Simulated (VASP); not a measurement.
# HBr (Cm) in VASP: further runs

The runs below take HBr through single point, with PBEsol.

All numbers are computed with VASP 6.6.1; they aren't measurements. Logs are shortened: lines on timing, memory, paths and dates and some standing lists are left out, and cuts for length are marked.

### 1 The cell of the first run

The structure is monoclinic, space group Cm (No. 8). The conventional cell has a = 5.440 Å, b = 6.120 Å, c = 5.614 Å, α = 90.00°, β = 90.00°, γ = 90.00°. H (site symmetry m) is surrounded by 1 Br at 1.74 Å. H (site symmetry m) is surrounded by 1 Br at 1.38 Å. Around Br (site symmetry m) lie 1 H at 1.74 Å. Br (site symmetry m) is surrounded by 1 H at 1.38 Å.

### 2 Single point, PBEsol (atom 3 (Br) moved by (+0.000, +0.450) A along y and z)

File INCAR:

```
SYSTEM = HBr
  ALGO = Fast
  EDIFF = 1E-7
  ENCUT = 520
  GGA = PS
  ISIF = 2
  ISMEAR = 0
  LASPH = .TRUE.
  LCHARG = .FALSE.
  LREAL = .FALSE.
  LWAVE = .FALSE.
  NBANDS = 16
  NELM = 100
  PREC = Accurate
  SIGMA = 0.05
```

File KPOINTS:

```
k-points
0
G
  6 6 4
  0 0 0
```

File POSCAR:

```
HBr
1.0
    3.0600000000     -2.7200000000      0.0000000000
    3.0600000000      2.7200000000      0.0000000000
    0.0000000000      0.0000000000      5.6140000000
H Br
2 2
Direct
    0.9250000000      0.0750000000      0.8210000000
    0.0750000000      0.9250000000      0.3210000000
    0.7500000000      0.2500000000      0.0801567510
    0.2500000000      0.7500000000      0.5000000000
```

Potentials or basis: VASP PAW PBE potentials, release 64 (H, Br).

Run with:

```sh
$ cat potpaw_PBE.64/H/POTCAR potpaw_PBE.64/Br/POTCAR > POTCAR
$ mpirun -np 1 vasp_std > vasp.out
```

OUTCAR:

```text
SYSTEM = HBr
   EDIFF = 1E-7
   ENCUT = 520
   GGA = PS
   ISIF = 2
   ISMEAR = 0
   LASPH = .TRUE.
   LREAL = .FALSE.
   NELM = 100
   PREC = Accurate

 ion  position               nearest neighbor table
   1  0.925  0.075  0.821-   3 1.74
   2  0.075  0.925  0.321-   4 1.38
   3  0.750  0.250  0.080-   1 1.74
   4  0.250  0.750  0.500-   2 1.38

  LATTYP: Found a base centered orthorhombic cell.
 ALAT       =     5.4400000000
 B/A-ratio  =     1.1250000000
 C/A-ratio  =     1.0319852941

  Lattice vectors:

 A1 = (  -3.0600000000,  -2.7200000000,   0.0000000000)
 A2 = (   3.0600000000,  -2.7200000000,   0.0000000000)
 A3 = (   0.0000000000,   0.0000000000,   5.6140000000)

Analysis of symmetry for initial positions (statically):
=====================================================================
 Subroutine PRICEL returns:
 Original cell was already a primitive cell.

 Routine SETGRP: Setting up the symmetry group for a
 base centered orthorhombic supercell.

 Subroutine GETGRP returns: Found  2 space group operations
 (whereof  2 operations were pure point group operations)
 out of a pool of  8 trial point group operations.

The static configuration has the point symmetry C_1h.

Analysis of symmetry for dynamics (positions and initial velocities):
=====================================================================
 Subroutine PRICEL returns:
 Original cell was already a primitive cell.

 Routine SETGRP: Setting up the symmetry group for a
 base centered orthorhombic supercell.

 Subroutine GETGRP returns: Found  2 space group operations
 (whereof  2 operations were pure point group operations)
 out of a pool of  8 trial point group operations.

The dynamic configuration has the point symmetry C_1h.

 Subroutine INISYM returns: Found  2 space group operations
 (whereof  2 operations are pure point group operations),
 and found     1 'primitive' translations

----------------------------------------------------------------------------------------

                                     Primitive cell

  volume of cell :      93.4529

  direct lattice vectors                    reciprocal lattice vectors
     3.060000000 -2.720000000  0.000000000     0.163398693 -0.183823529  0.000000000
     3.060000000  2.720000000  0.000000000     0.163398693  0.183823529  0.000000000
[... 85 lines left out ...]
   LSORBIT =      F    spin-orbit coupling
   LASPH  =      T    aspherical Exc in radial PAW
   ENCUT  =  520.0 eV  38.22 Ry    6.18 a.u.   7.61  7.61 10.44*2*pi/ulx,y,z
   NELM   =    100;   NELMIN=  2; NELMDL= -5     # of ELM steps
   EDIFF  = 0.1E-06   stopping-criterion for ELM
   LREAL  =      F    real-space projection
   EDIFFG = 0.1E-05   stopping-criterion for IOM
   NSW    =      0    number of steps for IOM
   IBRION =     -1    ionic relax: 0-MD 1-quasi-New 2-CG
   NFREE  =      0    steps in history (QN), initial steepest desc. (CG)
   ISIF   =      2    stress and relaxation
   ISYM   =      2    0-nonsym 1-usesym 2-fastsym
   POTIM  = 0.5000    time-step for ionic-motion
   TEBEG  =    0.0;   TEEND  =   0.0 temperature during run
   PSTRESS=    0.0 pullay stress
   NELECT =      16.0000    total number of electrons
   NUPDOWN=      -1.0000    fix difference up-down
   EMIN   =  10.00;   EMAX   =-10.00  energy-range for DOS
   EFERMI =   0.00;   METHOD = LEGACY
   ISMEAR =     0;   SIGMA  =   0.05  broadening in eV -4-tet -1-fermi 0-gaus
   EFERMI_NEDOS =   21; number of points for ismear=-14 and -15
   IALGO  =     68    algorithm
   IMIX   =      4    mixing-type and parameters
     AMIX     =   0.40;   BMIX     =  1.00
     AMIX_MAG =   1.60;   BMIX_MAG =  1.00
  volume/ion in A,a.u.               =      23.36       157.66
  Fermi-wavevector in a.u.,A,eV,Ry     =   0.909042  1.717840 11.243273  0.826357
  Thomas-Fermi vector in A             =   2.033040
   LORBIT       =      0    0 simple, 1 ext, 2 COOP (PROOUT), +10 PAW based schemes
   GGA     = PS    functional components
   LHFCALC =     F    Hartree Fock is set to
   AEXX    =    0.0000 exact exchange contribution
   IVDW    =     0    specifies the selected vdW correction
   LEPSILON=     F    determine dielectric tensor
   LRPA    =     F    only Hartree local field effects (RPA)
 non-spin polarized calculation
 RMM-DIIS sequential band-by-band and
 Gauss-broadening in eV      SIGMA  =   0.05
  energy-cutoff  :      520.00
  volume of cell :       93.45
 maximum number of plane-waves:      2534
   NGX = 15   NGY = 15   NGZ = 21

 number of electron      15.9999998 magnetization

 Free energy of the ion-electron system (eV)
  ---------------------------------------------------
  ext. energy  EPLUGINS =         0.00000000
  ---------------------------------------------------
  free energy    TOTEN  =       -10.58526696 eV

  energy without entropy =      -10.58526696  energy(sigma->0) =      -10.58526696

 E-fermi :  -1.6924     XC(G=0):  -7.3240

 val. band max:       -1.8979627793   @ k =   0.0000   0.0000   0.0000
 cond. band min:       1.2648015903   @ k =   0.0000   0.0000   0.0000
 fundamental gap:      3.1627643696
 Fermi energy:        -1.6923930630

 k-point     1 :       0.0000    0.0000    0.0000
  band No.  band energies     occupation
      1     -16.3094      2.00000
      2     -15.2184      2.00000
      3      -6.8074      2.00000
      4      -5.4617      2.00000
      5      -2.6473      2.00000
      6      -2.5834      2.00000
[... 433 lines left out ...]
      3      -6.8070      2.00000
      4      -5.5386      2.00000
      5      -3.5986      2.00000
      6      -3.1007      2.00000
[... 8 lines left out ...]
     15       8.7878      0.00000
     16       9.7799      0.00000

 [... further k-points ...]
[... 5 lines left out ...]
  --------------------------------------------------------------------------------------
  -------------------------------------------------------------------------------------
  Total        0.1997853     -0.2951142     -2.2856258      0.0000000     -4.5071482      0.0000000
  in kB        3.4251633     -5.0595048    -39.1852824      0.0000000    -77.2715612      0.0000000
  external PRESSURE =     -13.6065413 kB  Pullay stress =       0.0000000 kB

 VOLUME and BASIS-vectors are now :
 -----------------------------------------------------------------------------
  energy-cutoff  :      520.00
  volume of cell :       93.45
      direct lattice vectors                 reciprocal lattice vectors
     3.060000000 -2.720000000  0.000000000     0.163398693 -0.183823529  0.000000000
     3.060000000  2.720000000  0.000000000     0.163398693  0.183823529  0.000000000
     0.000000000  0.000000000  5.614000000     0.000000000  0.000000000  0.178126113

 POSITION                                       TOTAL-FORCE (eV/Angst)
 -----------------------------------------------------------------------------------
      3.06000     -2.31200      4.60909         0.000000      1.236591      2.171544
      3.06000      2.31200      1.80209         0.000000      1.518985     -1.562614
      3.06000     -1.36000      0.45000         0.000000     -1.445150     -2.643428
      3.06000      1.36000      2.80700         0.000000     -1.310426      2.034498
 -----------------------------------------------------------------------------------
    total drift:                               -0.000000      0.000040     -0.000408

  FREE ENERGIE OF THE ION-ELECTRON SYSTEM (eV)
  ---------------------------------------------------
  free  energy   TOTEN  =       -10.5852669585 eV

  energy  without entropy=      -10.5852669584  energy(sigma->0) =      -10.58526696
```

stdout:

```text
POSCAR found type information on POSCAR H Br
 POSCAR found :  2 types and       4 ions
 scaLAPACK will be used
 -----------------------------------------------------------------------------
|                                                                             |
|                                                                             |
|     You enforced a specific xc type in the INCAR file but a different       |
|     I HOPE YOU KNOW WHAT YOU ARE DOING!                                     |
|                                                                             |
 -----------------------------------------------------------------------------

 LDA part: xc-table for (Slater+PW92), standard interpolation
 POSCAR, INCAR and KPOINTS ok, starting setup
 FFT: planning ... GRIDC
 FFT: planning ... GRID_SOFT
 FFT: planning ... GRID
 WAVECAR not read
 entering main loop
```

It took 34 s on 1 thread of Intel Xeon Platinum 8488C (Sapphire Rapids), shared host; peak memory 0.21 GiB.

What came out:

| Quantity | Value |
| --- | --- |
| Free energy | -10.5853 eV |
| Pressure | -1.4 GPa |
| Largest force | 3.013 eV/Å |
| Band gap on the k mesh | 3.16 eV, direct |

Forces on the atoms (eV/Å):
```
H    0.000  1.237  2.172
H    0.000  1.519 -1.563
Br   0.000 -1.445 -2.643
Br   0.000 -1.310  2.034
```

Levels at points of the mesh, in eV from the valence-band top:
```
           k point  band 5  band 6  band 7  band 8  band 9  band 10  band 11  band 12
(0.00, 0.00, 0.00)   -0.75   -0.69   -0.41    0.00    3.16     5.65     6.97     7.81
(0.50, 0.00, 0.00)   -1.86   -1.27   -0.71   -0.38    4.37     6.88     8.31     8.44
(0.50, 0.50, 0.00)   -2.14   -1.30   -0.78   -0.59    3.23     5.66     6.65     7.65
(0.00, 0.00, 0.50)   -1.31   -0.69   -0.57   -0.12    4.54     6.95     7.50     7.74
(0.50, 0.00, 0.50)   -1.15   -1.04   -0.47   -0.31    3.62     5.79     8.02     8.43
(0.50, 0.50, 0.50)   -1.86   -1.58   -1.09   -1.03    4.30     6.92     8.31     8.33
```

Caveat: the PAW data sets were made with another functional, which shifts forces and pressure a little.

(Part 1 of 2 ends here.)
